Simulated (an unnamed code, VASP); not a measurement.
# Cross-check of Sn8TeSe7 (SnSe0.9Te0.1, orthorhombic SnSe-type solid solution) between VASP and the unnamed code, part 2 of 3

Aim: how closely do two programs agree when they are given the same cell, functional and k mesh? The cell is invented: As first built, before any earlier steps moved the atoms or strained the cell (in the runner's words): 1x2x2 conventional cells of the SnSe type (32 atoms: 14 Se, 16 Sn, 2 Te); Se/Te share their sites, the best of 600 random draws by like-pair counts in two shells; start lattice of SnSe; atoms moved at random by 0.02 A. It may not be a known or stable phase. Of the first pair: The structure shown is the end of the unnamed-code relaxation below.

VASP 6.6.1 and the unnamed code.

So far: Set-up; the unnamed code: relaxation, PBEsol.

## 3. VASP: single point, PBEsol, relaxed cell

Level of this step: PBEsol; plane waves and PAW (Se, Sn_d, Te); invented cell (VASP).

The same cell, functional, mesh and smearing now go to VASP, with its own data sets.

Lines of VASP's logs that name or quote its potential files are left out.

File INCAR:

```
SYSTEM = Sn8TeSe7
PREC = Accurate
ENCUT = 500
EDIFF = 1E-06
NELM = 120
ISMEAR = -1
SIGMA = 0.01
LREAL = Auto
ALGO = Normal
GGA = PS
NBANDS = 188
LORBIT = 11
LWAVE = .FALSE.
LCHARG = .FALSE.
ISIF = 2
ISYM = 0
LASPH = .TRUE.
GGA_COMPAT = .FALSE.
EFERMI = MIDGAP
KPAR = 4
```

File POSCAR:

```
Sn8TeSe7
1.0
   11.4372550000      0.0031550000     -0.0017860000
    0.0023230000      8.3321270000     -0.0009540000
   -0.0013930000     -0.0010130000      8.8584020000
Se Sn Te
14 16 2
Direct
    0.8575650000      0.1254100000      0.2405650000
    0.6401650000      0.3773700000      0.4876100000
    0.3585200000      0.1270050000      0.0129700000
    0.1465150000      0.3756550000      0.2628700000
    0.6436350000      0.3749700000      0.9904700000
    0.3596350000      0.1248550000      0.5097300000
    0.1441100000      0.3748000000      0.7584100000
    0.8538950000      0.6241450000      0.2379000000
    0.6418900000      0.8727950000      0.4878000000
    0.3602450000      0.6224300000      0.0131600000
    0.1428450000      0.8743900000      0.2602050000
    0.8563000000      0.6250000000      0.7423600000
    0.6407750000      0.8749450000      0.9910400000
    0.3567750000      0.6248300000      0.5103000000
    0.1179250000      0.1259300000      0.0497850000
    0.3866650000      0.3755950000      0.2996050000
    0.6175400000      0.1258450000      0.2005000000
    0.8795500000      0.3760000000      0.4502550000
    0.1200150000      0.1365800000      0.5370450000
    0.3828750000      0.3748500000      0.7996950000
    0.6072900000      0.1253150000      0.6947350000
    0.8835350000      0.3871150000      0.9636750000
    0.1208600000      0.6238000000      0.0505150000
    0.3828700000      0.8739550000      0.3002700000
    0.6137450000      0.6242050000      0.2011650000
    0.8824850000      0.8738700000      0.4509850000
    0.1168750000      0.6126850000      0.5370950000
    0.3931200000      0.8744850000      0.8060350000
    0.6175350000      0.6249500000      0.7010750000
    0.8803950000      0.8632200000      0.9637250000
    0.8608200000      0.1250100000      0.7364900000
    0.1395900000      0.8747900000      0.7642800000
```

File KPOINTS:

```
Points of the shifted mesh
8
Reciprocal
 0.2500000000  0.2500000000  0.2500000000 1
 0.2500000000  0.2500000000  0.7500000000 1
 0.2500000000  0.7500000000  0.2500000000 1
 0.2500000000  0.7500000000  0.7500000000 1
 0.7500000000  0.2500000000  0.2500000000 1
 0.7500000000  0.2500000000  0.7500000000 1
 0.7500000000  0.7500000000  0.2500000000 1
 0.7500000000  0.7500000000  0.7500000000 1
```

PAW data sets: Se, Sn_d and Te (PBE family, release 64).

Launch:

```console
$ mpirun -np 4 vasp_std
```

Numbers of over 12 decimals in the logs are rounded to 6 here.

What it wrote:

```text
[banner, memory and clock lines left out]
running    4 mpi-ranks, on    1 nodes
[...]
|                                                                             |
|               ----> ADVICE to this user running VASP <----                  |
|                                                                             |
|     You enforced a specific xc type in the INCAR file but a different       |
|     [... a line on the potential file left out ...]
|     I HOPE YOU KNOW WHAT YOU ARE DOING!                                     |
|                                                                             |

 LDA part: xc-table for (Slater+PW92), standard interpolation
 POSCAR, INCAR and KPOINTS ok, starting setup
[...]
entering main loop
       N       E                     dE             d eps       ncg     rms          rms(c)
DAV:   1     0.444863938299E+04    0.44486E+04   -0.12967E+05  3024   0.216E+03
DAV:   2     0.840993321824E+03   -0.36076E+04   -0.35353E+04  3008   0.652E+02
DAV:   3    -0.325037222281E+02   -0.87350E+03   -0.82751E+03  3368   0.247E+02
DAV:   4    -0.139272288798E+03   -0.10677E+03   -0.10312E+03  3528   0.795E+01
[...]
DAV:  13    -0.142289218326E+03    0.11734E-04   -0.67711E-05  4184   0.395E-02    0.100E-02
DAV:  14    -0.142289216404E+03    0.19225E-05   -0.15070E-05  3928   0.186E-02    0.444E-03
DAV:  15    -0.142289216464E+03   -0.60107E-07   -0.13614E-06  1792   0.482E-03
   1 F= -.14228922E+03 E0= -.14228922E+03  d E =0.000000E+00
```

OUTCAR, selected parts (step 3):

```text
  Total        0.1669677      0.1379013      0.2398702     -0.0278996     -0.0009092      0.0101409
  in kB        0.3168911      0.2617255      0.4552542     -0.0529511     -0.0017256      0.0192466
  external PRESSURE =       0.3446236 kB  Pullay stress =       0.0000000 kB

 POSITION                                       TOTAL-FORCE (eV/Angst)
 -----------------------------------------------------------------------------------
      9.80815      1.04739      2.12937         0.009226      0.000422     -0.006049
      7.32193      3.14582      4.31794        -0.007623      0.003678     -0.010391
      4.10076      1.05934      0.11413         0.007215      0.002503      0.008344
      1.67624      3.13020      2.32799        -0.010510     -0.001148      0.010343
      7.36091      3.12532      8.77247        -0.004662     -0.002674     -0.003792
      4.11282      1.04093      4.51463         0.008609     -0.003063      0.007907
      1.64804      3.12257      6.71769        -0.010711     -0.002125      0.004092
      9.76733      5.20291      2.10529         0.010438      0.000875     -0.010266
      7.34281      7.27377      4.31915        -0.006194     -0.002290     -0.009106
      4.12164      5.18729      0.11534         0.007489     -0.002640      0.008878
      1.63542      7.28572      2.30391        -0.008691     -0.001379      0.007533
      9.79414      5.20953      6.57400         0.012488      0.002275     -0.004562
      7.32936      7.29117      8.77705        -0.007646      0.003365     -0.008519
      4.08127      5.20677      4.51921         0.005983      0.002117      0.004984
[...]
-----------------------------------------------------------------------------------
    total drift:                               -0.002434      0.000041      0.011137

  FREE ENERGIE OF THE ION-ELECTRON SYSTEM (eV)
  ---------------------------------------------------
  free  energy   TOTEN  =      -142.2892164637 eV

  energy  without entropy=     -142.2892164637  energy(sigma->0) =     -142.28921646

[... 3 further parts left out ...]
[key lines of the parts left out:]
E-fermi :   6.1597
```

The run ends at a pressure of 0.03 GPa, with forces up to 0.023 eV/Å.

## 4. Differences

Known differences besides the potentials themselves: the data sets hold 480 valence electrons in the unnamed code (on its default PAW (the set named soft_2) files) and 320 in VASP; the cutoff is 420 eV in the unnamed code and 500 eV in VASP (PREC = Accurate, projectors in real space); the unnamed code makes its cores anew for this functional, VASP keeps those of its PBE data sets; the unnamed code's pressure holds a Pulay correction, VASP's none. Total energies have different zeros and are not compared.

The two programs side by side:

```
              quantity  unnamed  VASP  difference
        pressure (GPa)   -0.02   0.03       -0.05
gap on the k mesh (eV)   1.444  1.434      +0.009
```

The largest component of a force difference here is 20 meV/Å. A gap on the mesh is an upper bound, since the band edges may lie between its points.

## 5. The unnamed code: relaxation, PBE with D3(BJ)

The two programs are compared at the cell with which this relaxation starts, whose forces are those of its first step. The cell compared in this pair holds 845.09 Å³, against 844.18 Å³ for the pair before.

The structure compared here is the start of the unnamed-code relaxation; VASP solves that cell, so the two are compared at the walk's first step.

File input.yaml:

```yaml
crystal:
  lattice:
    - [11.37, 0.0, 0.0]
    - [0.0, 8.372, 0.0]
    - [0.0, 0.0, 8.878]
  atoms:
    - { symbol: Se, position: [0.85081, 0.12644, 0.24083] }
    - { symbol: Se, position: [0.64186, 0.37666, 0.49129] }
    - { symbol: Se, position: [0.36069, 0.11969, 0.00679] }
    - { symbol: Se, position: [0.14459, 0.37408, 0.26007] }
    - { symbol: Se, position: [0.64607, 0.37615, 0.99155] }
    - { symbol: Se, position: [0.35428, 0.12544, 0.51062] }
    - { symbol: Se, position: [0.14472, 0.36999, 0.7624] }
    - { symbol: Se, position: [0.85463, 0.62711, 0.24028] }
    - { symbol: Se, position: [0.64641, 0.87422, 0.49477] }
    - { symbol: Se, position: [0.35781, 0.62347, 0.00203] }
    - { symbol: Se, position: [0.14512, 0.87265, 0.26082] }
    - { symbol: Se, position: [0.85617, 0.62412, 0.73927] }
    - { symbol: Se, position: [0.64301, 0.87852, 0.99358] }
    - { symbol: Se, position: [0.35513, 0.62578, 0.51068] }
    - { symbol: Sn, position: [0.11838, 0.12069, 0.05316] }
    - { symbol: Sn, position: [0.38074, 0.37355, 0.29948] }
    - { symbol: Sn, position: [0.61703, 0.12242, 0.20112] }
    - { symbol: Sn, position: [0.88007, 0.37604, 0.45153] }
    - { symbol: Sn, position: [0.1222, 0.12439, 0.54963] }
    - { symbol: Sn, position: [0.38037, 0.37788, 0.80053] }
    - { symbol: Sn, position: [0.6194, 0.12956, 0.70129] }
    - { symbol: Sn, position: [0.88181, 0.37191, 0.9467] }
    - { symbol: Sn, position: [0.11783, 0.62529, 0.04698] }
    - { symbol: Sn, position: [0.37965, 0.87686, 0.29817] }
    - { symbol: Sn, position: [0.61771, 0.62423, 0.19818] }
    - { symbol: Sn, position: [0.88285, 0.87847, 0.45299] }
    - { symbol: Sn, position: [0.12145, 0.62034, 0.55149] }
    - { symbol: Sn, position: [0.38111, 0.87836, 0.798] }
    - { symbol: Sn, position: [0.62018, 0.62934, 0.70206] }
    - { symbol: Sn, position: [0.8816, 0.87472, 0.9519] }
    - { symbol: Te, position: [0.85526, 0.12234, 0.74293] }
    - { symbol: Te, position: [0.14753, 0.8761, 0.76118] }
kpoints:
  mp_grid: { grid: [2, 2, 2], shift: [0.5, 0.5, 0.5] }
hamiltonian:
  xc: pbe
  dispersion: d3bj
scf:
  occupations: { method: fermi_dirac, width: 0.01 }
output:
  forces: true
  stress: true
relax:
  f_tol: 0.02
  max_steps: 45
  cell: { stress_tol: 0.1 }
```

Launch:

```console
$ dft run input.yaml --threads 4 --pin off --max-ram 15360MiB --backend cpu --events-out ev --progress --plain --runs-dir out
```

What it wrote:

```text
[...]
Crystal: 32 atoms, lattice volume = 845.094 Å³
Basis set: ecut = 420 eV, 16467 PW (Γ), exchange–correlation on 160×120×120 points (8 copies of the dense FFT grid, shifted against one another)
Bands: 288, of which v1, the nominal top of the filled ones, is band 240 counted from 1 (239 counted from 0)
Symmetry: 1 space group operations
[...]
- { symbol: Sn, position: [0.883738, 0.387072, 0.963768] }
[...]
- { symbol: Sn, position: [0.116646, 0.612713, 0.537041] }
    - { symbol: Sn, position: [0.393107, 0.874347, 0.805865] }
    - { symbol: Sn, position: [0.617788, 0.624903, 0.701329] }
    - { symbol: Sn, position: [0.880563, 0.863436, 0.963726] }
    - { symbol: Te, position: [0.860478, 0.125174, 0.736719] }
    - { symbol: Te, position: [0.139944, 0.874629, 0.764057] }
[key lines of the parts left out:]
SCF converged after 6 iterations
Free energy (F): -186939.201832 eV
Fermi energy:    9.690255 eV
P = ⅓ Tr σ = -0.0051 GPa (-0.051 kbar)
```

It took 4.4 min on 4 threads of Arm Neoverse V2, shared host; peak memory 4.4 GiB.

## 6. VASP: single point, PBE with D3(BJ), start cell, pair 2

The same cell, functional, mesh and smearing now go to VASP, with its own data sets.

Edit INCAR of step 3 so:

```diff
@@ -2,3 +2,3 @@
 PREC = Accurate
-ENCUT = 500
+ENCUT = 400
 EDIFF = 1E-06
@@ -9,3 +9,4 @@
 ALGO = Normal
-GGA = PS
+GGA = PE
+IVDW = 12
 NBANDS = 188
```

File POSCAR:

```
Sn8TeSe7
1.0
   11.3700000000      0.0000000000      0.0000000000
    0.0000000000      8.3720000000      0.0000000000
    0.0000000000      0.0000000000      8.8780000000
Se Sn Te
14 16 2
Direct
    0.8508091469      0.1264452938      0.2408312683
    0.6418557608      0.3766602962      0.4912930840
    0.3606860158      0.1196846632      0.0067920703
    0.1445910290      0.3740802676      0.2600698355
    0.6460686016      0.3761466794      0.9915521514
    0.3542832014      0.1254419494      0.5106217617
    0.1447229551      0.3699952222      0.7624014418
    0.8546262093      0.6271141902      0.2402793422
    0.6464116095      0.8742236025      0.4947735977
    0.3578100264      0.6234710941      0.0020274837
    0.1451187335      0.8726469183      0.2608245100
    0.8561741425      0.6241161013      0.7392656004
    0.6430079156      0.8785236503      0.9935796351
    0.3551275286      0.6257763975      0.5106780806
    0.1183817062      0.1206880076      0.0531651273
    0.3807387863      0.3735547062      0.2994818653
    0.6170272647      0.1224199713      0.2011151160
    0.8800703606      0.3760391782      0.4515318765
    0.1221987687      0.1243908266      0.5496282947
    0.3803693931      0.3778786431      0.8005293985
    0.6194019349      0.1295628285      0.7012953368
    0.8818117854      0.3719063545      0.9466997071
    0.1178276165      0.6252866699      0.0469813021
    0.3796481970      0.8768633540      0.2981752647
    0.6177132806      0.6242355471      0.1981752647
    0.8828496042      0.8784758720      0.4529849065
    0.1214511873      0.6203416149      0.5514868214
    0.3811081794      0.8783564262      0.7979950439
    0.6201759015      0.6293358815      0.7020612751
    0.8816007036      0.8747252747      0.9519035819
    0.8552594547      0.1223363593      0.7429263348
    0.1475285840      0.8760989011      0.7611849516
```

KPOINTS is that of step 3.

Launch:

```console
$ mpirun -np 4 vasp_std
```

What it wrote:

```text
[banner, memory and clock lines left out]
running    4 mpi-ranks, on    1 nodes
[...]
LDA part: xc-table for (Slater+PW92), standard interpolation
 POSCAR, INCAR and KPOINTS ok, starting setup
[...]
entering main loop
       N       E                     dE             d eps       ncg     rms          rms(c)
DAV:   1     0.407441308020E+04    0.40744E+04   -0.11558E+05  3008   0.189E+03
DAV:   2     0.724313066817E+03   -0.33501E+04   -0.32813E+04  3008   0.570E+02
DAV:   3    -0.391264724603E+02   -0.76344E+03   -0.72201E+03  3360   0.224E+02
DAV:   4    -0.126705897608E+03   -0.87579E+02   -0.84705E+02  3504   0.718E+01
[...]
DAV:  13    -0.128495851955E+03   -0.29648E-05   -0.54822E-05  4384   0.353E-02    0.967E-03
DAV:  14    -0.128495853141E+03   -0.11863E-05   -0.86527E-06  3528   0.913E-03    0.602E-03
DAV:  15    -0.128495852996E+03    0.14511E-06   -0.12805E-06  1808   0.584E-03
   1 F= -.14062947E+03 E0= -.14062947E+03  d E =0.000000E+00
```

Parts of OUTCAR (step 6):

```text
 Edisp (eV)  -12.13362

  Total      18.68498     5.85852     7.64573    -0.05907     0.41863     1.46460
  in kB      35.42407    11.10692    14.49521    -0.11199     0.79366     2.77667
  external pressure =       20.34 kB  Pullay stress =        0.00 kB

 POSITION                                       TOTAL-FORCE (eV/Angst)
 -----------------------------------------------------------------------------------
      9.67370      1.05860      2.13810         0.513143     -0.036796      0.045024
      7.29790      3.15340      4.36170        -0.152309      0.046360     -0.061780
      4.10100      1.00200      0.06030        -0.123492      0.248003      0.265419
      1.64400      3.13180      2.30890        -0.241779      0.025019     -0.069797
      7.34580      3.14910      8.80300        -0.305939     -0.093258     -0.062832
      4.02820      1.05020      4.53330         0.510485     -0.035761     -0.056245
      1.64550      3.09760      6.76860        -0.317650      0.089940      0.067418
      9.71710      5.25020      2.13320         0.243536     -0.020038      0.106252
      7.34970      7.31900      4.39260        -0.268248      0.119214     -0.171439
      4.06830      5.21970      0.01800         0.060485      0.120045      0.403801
      1.65000      7.30580      2.31560        -0.346363     -0.042197     -0.005894
      9.73470      5.22510      6.56320         0.319305      0.061449     -0.023570
      7.31100      7.35500      8.82100        -0.084113     -0.163638     -0.196440
      4.03780      5.23900      4.53380         0.408523     -0.082014     -0.061596
[...]
-----------------------------------------------------------------------------------
    total drift:                                0.023688     -0.007461      0.012324

  FREE ENERGIE OF THE ION-ELECTRON SYSTEM (eV)
  ---------------------------------------------------
  free  energy   TOTEN  =      -140.6294738061 eV

  energy  without entropy=     -140.6294738061  energy(sigma->0) =     -140.62947381

[... 1 part as in an earlier step ...]

[... 2 further parts left out ...]
[key lines of the parts left out:]
E-fermi :   6.3214
```

The run ends at a pressure of 2.03 GPa, with forces up to 2.0 eV/Å.

## 7. Comparison

What differs besides the data sets and the points named for the pairs above, as far as they apply: the data sets hold 480 valence electrons in the unnamed code (on its default PAW (the set named soft_2) files) and 320 in VASP; the cutoff is 420 eV in the unnamed code and 400 eV in VASP (PREC = Accurate, projectors in real space). Total energies have different zeros and are not compared.

Forces on 7 of the 32 atoms, those with the largest forces and the largest differences (eV/Å; atoms numbered as in POSCAR):

```
atom         unnamed x, y, z            VASP x, y, z
Sn19   -0.509, 0.703, -0.780   -0.528, 0.706, -0.794
Sn21  -1.713, -0.059, -0.110  -1.740, -0.060, -0.102
Sn22     0.405, 0.924, 0.943     0.421, 0.930, 0.958
Sn28   1.992, -0.089, -0.017   2.018, -0.089, -0.027
Sn30    0.116, -0.833, 0.851    0.132, -0.838, 0.864
Te31   1.278, -0.017, -1.063   1.291, -0.019, -1.082
Te32   -1.655, -0.174, 0.667   -1.667, -0.176, 0.681
```

The forces differ by 11 meV/Å r.m.s., which is 2.2 % of the r.m.s. force of 0.481 eV/Å (both taken over all components).

## 8. The unnamed code: relaxation, PBE with D3(BJ)

This run makes the geometry at which the two programs are then compared. The cell compared in this pair holds 855.29 Å³, against 845.09 Å³ for the pair before.

The structure compared here is the end of the unnamed-code relaxation.

This is the run of step 5 again, met here at its other cell.

[end of part 2 of 3]

[Lines on the potential files, build, host, timing and source positions are cut from VASP's logs without a mark.]

[Logs are printed without paths, hosts, clocks, repeated set-up lines and the standing remarks that a program may print on its own settings, such as how far it seeks lower states.]

[Hosts, paths, dates, database ids (printed as entryN), source tags and the programs' standing remarks are cut or masked in the printed files.]

[VASP runs that did not converge can be left out without a line of their own.]
